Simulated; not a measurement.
SiO2:

```
Si O
1.0
    -5.10850    3.97895    2.47825
     5.10850   -3.97895    2.47825
     5.10850    3.97895   -2.47825
Si O
4 8
Direct
  0.14340 0.89817 0.04157
  0.85660 0.10183 0.95843
  0.14340 0.60183 0.74523
  0.85660 0.39817 0.25477
  0.90569 0.90569 0.00000
  0.90569 0.40569 0.50000
  0.03390 0.70843 0.82547
  0.88296 0.20843 0.17453
  0.12464 0.73590 0.23008
  0.50582 0.89456 0.76992
  0.12464 0.39456 0.88874
  0.50582 0.23590 0.11126
```

Program: an electronic-structure code. Alike in all runs: potentials or basis built-in PAW; no spin polarisation; cell as given; smearing fermi-dirac 0.05 eV.

Problem. Order these runs on this cell by their band gap on the k mesh, lowest first.
A. level r2SCAN; k mesh 6 × 6 × 6; cutoff (eV) 500; points for each segment of the path 10; mesh quality not flagged
B. level LDA; k mesh 6 × 6 × 6; cutoff (eV) 420; points for each segment of the path 10; mesh quality not flagged
C. level PBE; k mesh 3 × 3 × 3; cutoff (eV) 420; mesh quality coarse

Solution. B (5.62 eV), C (5.79 eV), A (6.47 eV).

Caveats: some runs use coarse meshes; odd divisions of the mesh miss points on the zone boundary, where band edges often lie, so the gap on the mesh can be too wide (some runs).

A k mesh can miss the band edges, odd and even meshes differently.

Wall-clock times with 12 atoms in the input: PBE single point, 2.5 s; r2SCAN band structure, 76 s; LDA band structure, 77 s. They ran on 4 threads of Arm Neoverse V1. This isn't a like-for-like benchmark. The hosts were shared, so the times are rough. The program was a development build.
